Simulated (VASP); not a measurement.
# Ti2C (R-3m) in VASP: further runs

The runs below take Ti2C through single point, with LDA.

All numbers are computed with VASP 6.6.1; they aren't measurements. Logs are shortened: lines on timing, memory, paths and dates and some standing lists are left out, and cuts for length are marked.

### Step 1. Starting point

Symmetry: R-3m, No. 166, trigonal system. Conventional cell: a = 3.081 Å, b = 3.081 Å, c = 14.441 Å, α = 90.00°, β = 90.00°, γ = 120.00°. Ti (site symmetry 3m) has 3 C at 2.11 Å as nearest neighbours. C (site symmetry -3m) has 6 Ti at 2.11 Å as nearest neighbours.

The cell comes from a database or a generator and needn't be the stable form of this composition.

### Step 2. Single point, LDA

File INCAR:

```
PREC = Accurate
ENCUT = 520
EDIFF = 1E-6
ISMEAR = -1
SIGMA = 0.15
LREAL = False
LASPH = True
NELM = 100
ALGO = Normal
ISIF = 2
LWAVE = False
LCHARG = False
NBANDS = 21
ADDGRID = False
```

File KPOINTS:

```
regular mesh
0
Gamma
  11 11 11
```

File POSCAR:

```
Ti2C
1.0
    1.5406981810      0.8895225095      4.8137698526
   -1.5406981810      0.8895225095      4.8137698526
    0.0000000000     -1.7790450191      4.8137698526
Ti C
2 1
Direct
    0.7545021700      0.7545021700      0.7545021700
    0.2454978300      0.2454978300      0.2454978300
    0.5000000000      0.5000000000      0.5000000000
```

Potentials or basis: VASP PAW LDA potentials, release 64 (Ti_sv, C).

The run is started by

```bash
$ cat potpaw_LDA.64/Ti_sv/POTCAR potpaw_LDA.64/C/POTCAR > POTCAR
$ mpirun -np 1 vasp_std > vasp.out
```

OUTCAR:

```text
PREC = Accurate
   ENCUT = 520
   EDIFF = 1E-6
   ISMEAR = -1
   LREAL = False
   LASPH = True
   NELM = 100
   ISIF = 2

 Found    146 irreducible k-points:

 Following reciprocal coordinates:
            Coordinates               Weight
  0.000000  0.000000  0.000000      1.000000
  0.090909 -0.000000  0.000000      6.000000
  0.181818  0.000000  0.000000      6.000000
  0.272727  0.000000  0.000000      6.000000
  0.363636  0.000000 -0.000000      6.000000
  0.454545  0.000000  0.000000      6.000000
   k-points           NKPTS =    146   k-points in BZ     NKDIM =    146   number of bands    NBANDS=     21
   number of dos      NEDOS =    301   number of ions     NIONS =      3
   total plane-waves  NPLWV =  64000
   dimension x,y,z NGX =    40 NGY =   40 NGZ =   40
   dimension x,y,z NGXF=    80 NGYF=   80 NGZF=   80
   ions per type =               2   1
   NGX,Y,Z   is equivalent  to a cutoff of  12.96, 12.96, 12.96 a.u.
   NGXF,Y,Z  is equivalent  to a cutoff of  25.92, 25.92, 25.92 a.u.
 SYSTEM =  unknown system
   PREC   = accura    normal or accurate (medium, high low for compatibility)
   ISTART =      0    job   : 0-new  1-cont  2-samecut
   ICHARG =      2    charge: 1-file 2-atom 10-const
   ISPIN  =      1    spin polarized calculation?
   LNONCOLLINEAR =      F non collinear calculations
   LSORBIT =      F    spin-orbit coupling
   LASPH  =      T    aspherical Exc in radial PAW
   ENCUT  =  520.0 eV  38.22 Ry    6.18 a.u.   9.54  9.54  9.54*2*pi/ulx,y,z
   NELM   =    100;   NELMIN=  2; NELMDL= -5     # of ELM steps
   EDIFF  = 0.1E-05   stopping-criterion for ELM
   LREAL  =      F    real-space projection
   EDIFFG = 0.1E-04   stopping-criterion for IOM
   NSW    =      0    number of steps for IOM
   IBRION =     -1    ionic relax: 0-MD 1-quasi-New 2-CG
   NFREE  =      0    steps in history (QN), initial steepest desc. (CG)
   ISIF   =      2    stress and relaxation
   ISYM   =      2    0-nonsym 1-usesym 2-fastsym
   POTIM  = 0.5000    time-step for ionic-motion
   TEBEG  =    0.0;   TEEND  =   0.0 temperature during run
   PSTRESS=    0.0 pullay stress
   NELECT =      28.0000    total number of electrons
   NUPDOWN=      -1.0000    fix difference up-down
   EMIN   =  10.00;   EMAX   =-10.00  energy-range for DOS
   EFERMI =   0.00;   METHOD = LEGACY
   ISMEAR =    -1;   SIGMA  =   0.15  broadening in eV -4-tet -1-fermi 0-gaus
   EFERMI_NEDOS =   21; number of points for ismear=-14 and -15
   IALGO  =     38    algorithm
   IMIX   =      4    mixing-type and parameters
     AMIX     =   0.40;   BMIX     =  1.00
     AMIX_MAG =   1.60;   BMIX_MAG =  1.00
  volume/ion in A,a.u.               =      13.19        89.04
  Fermi-wavevector in a.u.,A,eV,Ry     =   1.458670  2.756487 28.949376  2.127719
  Thomas-Fermi vector in A             =   2.575328
   LORBIT       =      0    0 simple, 1 ext, 2 COOP (PROOUT), +10 PAW based schemes
   GGA     = CA    functional components
   LHFCALC =     F    Hartree Fock is set to
   AEXX    =    0.0000 exact exchange contribution
   IVDW    =     0    specifies the selected vdW correction
   LEPSILON=     F    determine dielectric tensor
   LRPA    =     F    only Hartree local field effects (RPA)
 non-spin polarized calculation
  energy-cutoff  :      520.00
  volume of cell :       39.58
 maximum number of plane-waves:      1081
 NGX is ok and might be reduce to    40
   NGX = 19   NGY = 19   NGZ = 19

 number of electron      28.0000004 magnetization

 Free energy of the ion-electron system (eV)
  ---------------------------------------------------
  ext. energy  EPLUGINS =         0.00000000
  ---------------------------------------------------
  free energy    TOTEN  =       -29.35604970 eV

  energy without entropy =      -29.20943650  energy(sigma->0) =      -29.28274310

 E-fermi :   8.1046     XC(G=0): -12.0976

 val. band max:        8.1030190787   @ k =   0.3636   0.3636   0.1818
 cond. band min:       8.1161140628   @ k =   0.2727   0.2727   0.0909
 fundamental gap:      0.0130949842
 Fermi energy:         8.1045646090

 k-point     1 :       0.0000    0.0000    0.0000
  band No.  band energies     occupation
      1     -47.8959      2.00000
      2     -47.7894      2.00000
      3     -24.8555      2.00000
      4     -24.3362      2.00000
      5     -24.3362      2.00000
      6     -24.2766      2.00000
      7     -24.2575      2.00000
      8     -24.2575      2.00000
      9      -3.0227      2.00000
     10       3.3319      2.00000
     11       5.6062      2.00000
     12       5.6062      2.00000
     13       6.2427      1.99999
     14       8.6050      0.06869
     15       8.6050      0.06869
     16       9.1226      0.00225
     17      10.0574      0.00000
     18      10.0574      0.00000
     19      11.1179      0.00000
     20      11.1179      0.00000
     21      12.1826      0.00000

 k-point     2 :       0.0909   -0.0000    0.0000
  band No.  band energies     occupation
      1     -47.8901      2.00000
      2     -47.7878      2.00000
      3     -24.8410      2.00000
      4     -24.3651      2.00000
      5     -24.3428      2.00000
      6     -24.2861      2.00000
      7     -24.2816      2.00000
      8     -24.2638      2.00000
      9      -2.9064      2.00000
     10       3.4836      2.00000
     11       5.1641      2.00000
     12       5.6368      2.00000
     13       6.5677      1.99993
     14       8.4674      0.16352
     15       8.6934      0.03870
     16       9.1766      0.00157
     17       9.7554      0.00003
     18      10.0791      0.00000
     19      11.0992      0.00000
     20      11.1762      0.00000
     21      12.3326      0.00000

 k-point     3 :       0.1818    0.0000    0.0000
  band No.  band energies     occupation
      1     -47.8742      2.00000
      2     -47.7842      2.00000
      3     -24.8004      2.00000
      4     -24.4396      2.00000
      5     -24.3602      2.00000
      6     -24.3600      2.00000
      7     -24.3010      2.00000
      8     -24.2806      2.00000
      9      -2.5933      2.00000
     10       3.8991      2.00000
     11       4.5749      2.00000
     12       5.7000      2.00000
     13       6.7798      1.99971
     14       8.0999      1.01566
     15       8.9429      0.00745
     16       9.1357      0.00207
     17       9.4201      0.00031
     18      10.2063      0.00000
     19      11.0354      0.00000
     20      11.3605      0.00000
     21      12.6910      0.00000

 k-point     4 :       0.2727    0.0000    0.0000
  band No.  band energies     occupation
      1     -47.8518      2.00000
      2     -47.7810      2.00000
      3     -24.7432      2.00000
      4     -24.5347      2.00000
      5     -24.4514      2.00000
      6     -24.3829      2.00000
      7     -24.3357      2.00000
      8     -24.3026      2.00000
      9      -2.1823      2.00000
     10       4.0931      2.00000
     11       4.4554      2.00000
     12       5.7416      2.00000
     13       6.7545      1.99975
     14       7.6570      1.90365
     15       8.6826      0.04153
     16       9.3124      0.00064
     17       9.7509      0.00003
     18      10.5001      0.00000
     19      10.9509      0.00000
     20      11.4663      0.00000
     21      13.3124      0.00000

 k-point     5 :       0.3636    0.0000   -0.0000
  band No.  band energies     occupation
      1     -47.8279      2.00000
      2     -47.7812      2.00000
      3     -24.6936      2.00000
      4     -24.6166      2.00000
      5     -24.5188      2.00000
      6     -24.4036      2.00000
      7     -24.3843      2.00000
      8     -24.3228      2.00000
      9      -1.8054      2.00000
     10       3.7407      2.00000
     11       4.9395      2.00000
     12       5.7428      2.00000
     13       6.7490      1.99976
     14       7.3325      1.98844
     15       8.4380      0.19541
     16       9.7022      0.00005
     17      10.2093      0.00000
     18      10.8333      0.00000
     19      10.9653      0.00000
     20      11.4507      0.00000
     21      12.8006      0.00000

 k-point     6 :       0.4545    0.0000    0.0000
  band No.  band energies     occupation
      1     -47.8085      2.00000
      2     -47.7866      2.00000
      3     -24.6968      2.00000
      4     -24.6483      2.00000
      5     -24.5160      2.00000
      6     -24.4392      2.00000
      7     -24.4159      2.00000
      8     -24.3348      2.00000
      9      -1.5823      2.00000
     10       3.5424      2.00000
     11       5.1583      2.00000
     12       5.7294      2.00000
     13       6.8651      1.99948
     14       7.2254      1.99432
     15       8.3142      0.39648
     16       9.9330      0.00001
     17      10.7014      0.00000
     18      10.9428      0.00000
     19      11.1850      0.00000
     20      11.5410      0.00000
     21      11.9777      0.00000

 [... further k-points ...]

------------------------ aborting loop because EDIFF is reached ----------------------------------------

  FORCE on cell =-STRESS in cart. coord.  units (eV):
  Direction    XX          YY          ZZ          XY          YZ          ZX
  --------------------------------------------------------------------------------------
  -------------------------------------------------------------------------------------
  Total       -2.1642837     -2.1642837     -1.9042607     -0.0000000      0.0000000      0.0000000
  in kB      -87.6019319    -87.6019319    -77.0771935     -0.0000000      0.0000000      0.0000000
  external PRESSURE =     -84.0936858 kB  Pullay stress =       0.0000000 kB

 VOLUME and BASIS-vectors are now :
 -----------------------------------------------------------------------------
  energy-cutoff  :      520.00
  volume of cell :       39.58
      direct lattice vectors                 reciprocal lattice vectors
     1.540698181  0.889522510  4.813769853     0.324528195  0.187366441  0.069245798
    -1.540698181  0.889522510  4.813769853    -0.324528195  0.187366441  0.069245798
     0.000000000 -1.779045019  4.813769853     0.000000000 -0.374732882  0.069245798

 POSITION                                       TOTAL-FORCE (eV/Angst)
 -----------------------------------------------------------------------------------
      0.00000     -0.00000     10.89600         0.000000     -0.000000      0.315173
      0.00000     -0.00000      3.54531         0.000000      0.000000     -0.315173
      0.00000     -0.00000      7.22065         0.000000      0.000000      0.000000
 -----------------------------------------------------------------------------------
    total drift:                                0.000000      0.000000     -0.000000

  FREE ENERGIE OF THE ION-ELECTRON SYSTEM (eV)
  ---------------------------------------------------
  free  energy   TOTEN  =       -29.3560496951 eV

  energy  without entropy=      -29.2094364963  energy(sigma->0) =      -29.28274310
```

Run time: 3.8 min. Hardware: 1 thread of Intel Xeon Platinum 8488C (Sapphire Rapids), shared host; peak memory 0.26 GiB.

These settings aren't checked as converged: the numbers below hold their error.

Results:

```
Free energy            : -29.3560 eV
Pressure               : -8.4 GPa
Largest force          : 0.315 eV/Å
Band gap on the k mesh : none (metal or under the smearing width)
```

### Step 3. Single point, LDA

Changes to INCAR since step 2:

```diff
@@ -4,3 +4,3 @@
 ISMEAR = -1
-SIGMA = 0.15
+SIGMA = 0.1
 LREAL = False
```

KPOINTS is that of step 2.

POSCAR is that of step 2.

Potentials or basis: VASP PAW LDA potentials, release 64 (Ti_sv, C).

The run is started by

```bash
$ cat potpaw_LDA.64/Ti_sv/POTCAR potpaw_LDA.64/C/POTCAR > POTCAR
$ mpirun -np 1 vasp_std > vasp.out
```

It took 3.5 min on 1 thread of Intel Xeon Platinum 8488C (Sapphire Rapids), shared host; peak memory 0.26 GiB.

The run converged, but some of its settings lie outside the range that counts as converged, so its numbers aren't taken as properties of the crystal.

Results:

```
Free energy            : -29.3161 eV
Pressure               : -8.7 GPa
Largest force          : 0.333 eV/Å
Band gap on the k mesh : none (metal or under the smearing width)
```

### Step 4. Single point, LDA

Changes to INCAR since step 3:

```diff
@@ -1,6 +1,6 @@
 PREC = Accurate
-ENCUT = 520
+ENCUT = 400
 EDIFF = 1E-6
 ISMEAR = -1
-SIGMA = 0.1
+SIGMA = 0.15
 LREAL = False
```

File KPOINTS:

```
regular mesh
0
Gamma
  13 13 13
```

POSCAR is that of step 3.

The run is started by

```bash
$ cat potpaw_LDA.64/Ti_sv/POTCAR potpaw_LDA.64/C/POTCAR > POTCAR
$ mpirun -np 1 vasp_std > vasp.out
```

Run time: 3.8 min. Hardware: 1 thread of Intel Xeon Platinum 8488C (Sapphire Rapids), shared host; peak memory 0.25 GiB.

These settings aren't checked as converged: the numbers below hold their error.

Results:

```
Free energy            : -29.3504 eV
Largest force          : 0.309 eV/Å
Band gap on the k mesh : none (metal or under the smearing width)
```

Caveat: the cutoff is under 1.25 times the usual one of these potentials, so pressure, stress and relaxed cells hold a basis-set (Pulay) error.

### Step 5. Single point, LDA

Changes to INCAR since step 4:

```diff
@@ -1,3 +1,3 @@
 PREC = Accurate
-ENCUT = 400
+ENCUT = 900
 EDIFF = 1E-6
```

File KPOINTS:

```
regular mesh
0
Gamma
  9 9 9
```

POSCAR is that of step 4.

The run is started by

```bash
$ cat potpaw_LDA.64/Ti_sv/POTCAR potpaw_LDA.64/C/POTCAR > POTCAR
$ mpirun -np 1 vasp_std > vasp.out
```

It took 5.1 min on 1 thread of Intel Xeon Platinum 8488C (Sapphire Rapids), shared host; peak memory 0.36 GiB.

These settings aren't checked as converged: the numbers below hold their error.

Results:

```
Free energy            : -29.3626 eV
Pressure               : -8.4 GPa
Largest force          : 0.311 eV/Å
Band gap on the k mesh : none (metal or under the smearing width)
```

### Step 6. Single point, LDA

Changes to INCAR since step 5:

```diff
@@ -1,3 +1,3 @@
 PREC = Accurate
-ENCUT = 900
+ENCUT = 460
 EDIFF = 1E-6
```

File KPOINTS:

```
regular mesh
0
Gamma
  13 13 13
```

POSCAR is that of step 5.

Potentials or basis: VASP PAW LDA potentials, release 64 (Ti_sv, C).

The run is started by

```bash
$ cat potpaw_LDA.64/Ti_sv/POTCAR potpaw_LDA.64/C/POTCAR > POTCAR
$ mpirun -np 1 vasp_std > vasp.out
```

Wall time 3.7 min (1 thread of Intel Xeon Platinum 8488C (Sapphire Rapids), shared host); peak memory 0.28 GiB.

These settings aren't checked as converged: the numbers below hold their error.

Results:

| Item | Value |
| --- | --- |
| Free energy | -29.3569 eV |
| Pressure | -8.6 GPa |
| Largest force | 0.313 eV/Å |
| Band gap on the k mesh | none (metal or under the smearing width) |

Caveat: the cutoff is under 1.25 times the usual one of these potentials, so pressure, stress and relaxed cells hold a basis-set (Pulay) error.

### Step 7. The reference run

An earlier run on the cell as given: functional PBE; potentials or basis VASP PAW PBE potentials, release 64 (Ti_sv, C); cutoff 520 eV; k mesh 10 × 10 × 10; occupations fermi-dirac, width 0.05 eV; no spin polarisation.

- Pressure: 0.7 GPa
- Largest force: 0.043 eV/Å
- Band gap on the k mesh: none (metal or under the smearing width)
